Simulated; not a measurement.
# Two inputs for Zn₂PHO₅

This input was run with an electronic-structure code:

```yaml
crystal:
  lattice:
    - [5.5517, 0.0, 0.0]
    - [0.3102414217, 5.6916509266, 0.0]
    - [1.4346751268, 1.3431588136, 6.1650296165]
  atoms:
    - { symbol: Zn, position: [0.6138, 0.7518, 0.4916] }
    - { symbol: Zn, position: [0.3862, 0.2482, 0.5084] }
    - { symbol: Zn, position: [0.9724, 0.2616, 0.1897] }
    - { symbol: Zn, position: [0.0276, 0.7384, 0.8103] }
    - { symbol: H, position: [0.572, 0.054, 0.193] }
    - { symbol: H, position: [0.428, 0.946, 0.807] }
    - { symbol: P, position: [0.1629, 0.7503, 0.2757] }
    - { symbol: P, position: [0.8371, 0.2497, 0.7243] }
    - { symbol: O, position: [0.2241, 0.0065, 0.1498] }
    - { symbol: O, position: [0.7759, 0.9935, 0.8502] }
    - { symbol: O, position: [0.0579, 0.6155, 0.1336] }
    - { symbol: O, position: [0.9421, 0.3845, 0.8664] }
    - { symbol: O, position: [0.3971, 0.6218, 0.3342] }
    - { symbol: O, position: [0.6029, 0.3782, 0.6658] }
    - { symbol: O, position: [0.0304, 0.2486, 0.5137] }
    - { symbol: O, position: [0.9696, 0.7514, 0.4863] }
    - { symbol: O, position: [0.6405, 0.1128, 0.2954] }
    - { symbol: O, position: [0.3595, 0.8872, 0.7046] }
kpoints:
  mp_grid: { grid: [4, 4, 4] }
scf:
  occupations: { method: fermi_dirac, width: 0.02 }
  n_extra_bands: 4
hamiltonian:
  xc: pbe
  pseudopotentials: { kind: paw }
output:
  forces: true
  stress: true
  populations: true
  efg:
    quadrupole_moments_barn: { Zn: 0.122, H: 0.00285783, O: -0.02558 }
    contact_densities: true
  write_density: true
  write_potential: true
  elf: true
  volumetric_format: npy
```

```sh
dft run input.yaml --threads 1 --pin off --max-ram 3072MiB --backend cpu --events-out ev --progress --plain --runs-dir out
```

It converged. Of its output the block on the nuclei alone is shown, without the SCF iterations, energies, forces and stress (one atom of each set):

```
--- PAW observables at the nuclei: V_zz in 10²¹ V/m², potentials from the cell's mean, atoms counted from 1 ---
  atom   1  Zn V_zz =    -4.203306   η = 0.7862   by run symmetry: allowed   C_q = -12.3995 MHz
            electrostatic potential = -3942.250373 V   contact ρ = 166584.469686 e/Å³
  atom   3  Zn V_zz =    +2.352110   η = 0.7545   by run symmetry: allowed   C_q = +6.9386 MHz
            electrostatic potential = -3942.436619 V   contact ρ = 166582.098835 e/Å³
  atom   5  H  V_zz =    +4.378409   η = 0.0310   by run symmetry: allowed   C_q = +0.3026 MHz
            electrostatic potential = -39.407466 V   contact ρ = 3.051823 e/Å³
  atom   7  P  V_zz =    -1.061910   η = 0.2709   by run symmetry: allowed
            electrostatic potential = -1490.415259 V   contact ρ = 16007.642638 e/Å³
  atom   9  O  V_zz =    +8.505637   η = 0.4904   by run symmetry: allowed   C_q = -5.2609 MHz
            electrostatic potential = -621.869132 V   contact ρ = 2156.382511 e/Å³
  atom  11  O  V_zz =    +8.752967   η = 0.6274   by run symmetry: allowed   C_q = -5.4139 MHz
            electrostatic potential = -621.480594 V   contact ρ = 2155.766130 e/Å³
  atom  13  O  V_zz =    +8.487500   η = 0.6750   by run symmetry: allowed   C_q = -5.2497 MHz
            electrostatic potential = -621.386408 V   contact ρ = 2156.009119 e/Å³
  atom  15  O  V_zz =    -8.936122   η = 0.9740   by run symmetry: allowed   C_q = +5.5272 MHz
            electrostatic potential = -621.535216 V   contact ρ = 2155.784812 e/Å³
  atom  17  O  V_zz =    +9.009071   η = 0.4778   by run symmetry: allowed   C_q = -5.5723 MHz
            electrostatic potential = -621.107701 V   contact ρ = 2155.156158 e/Å³
```

**Question.** Can these gradients be trusted, and how do they compare with a run on standard settings?

**Answer.** They agree with the standard run. Against the standard input the change is `scf.n_extra_bands`: not typed → 4. A site carries the number of its first atom; V_zz in 10²¹ V/m².

```json
{"site": "Zn1", "V_zz standard": "-4.20", "η standard": "0.79", "V_zz here": "-4.20", "η here": "0.79"}
{"site": "Zn3", "V_zz standard": "2.35", "η standard": "0.75", "V_zz here": "2.35", "η here": "0.75"}
{"site": "H", "V_zz standard": "4.38", "η standard": "0.03", "V_zz here": "4.38", "η here": "0.03"}
{"site": "P", "V_zz standard": "-1.06", "η standard": "0.27", "V_zz here": "-1.06", "η here": "0.27"}
{"site": "O9", "V_zz standard": "8.51", "η standard": "0.49", "V_zz here": "8.51", "η here": "0.49"}
{"site": "O11", "V_zz standard": "8.75", "η standard": "0.63", "V_zz here": "8.75", "η here": "0.63"}
{"site": "O13", "V_zz standard": "8.49", "η standard": "0.67", "V_zz here": "8.49", "η here": "0.67"}
{"site": "O15", "V_zz standard": "-8.94", "η standard": "0.97", "V_zz here": "-8.94", "η here": "0.97"}
{"site": "O17", "V_zz standard": "9.01", "η standard": "0.48", "V_zz here": "9.01", "η here": "0.48"}
```

All printed values agree. SCF iterations: 9 and 9.

On the reference run: The calculated pressure of 7 GPa (PBE) comes partly from the unrelaxed atoms: it is 3.5 GPa once they are relaxed in the same cell. The largest force is 1.3 eV/Å, so the atoms aren't at the calculated equilibrium and relaxing them would move these values.

Run times: 3 timed runs behind this (inputs of 18 atoms) took 57 s to 3.4 min of wall time each, on one thread of Arm Neoverse V1. The hosts were shared, so the times are rough. The program was a development build.
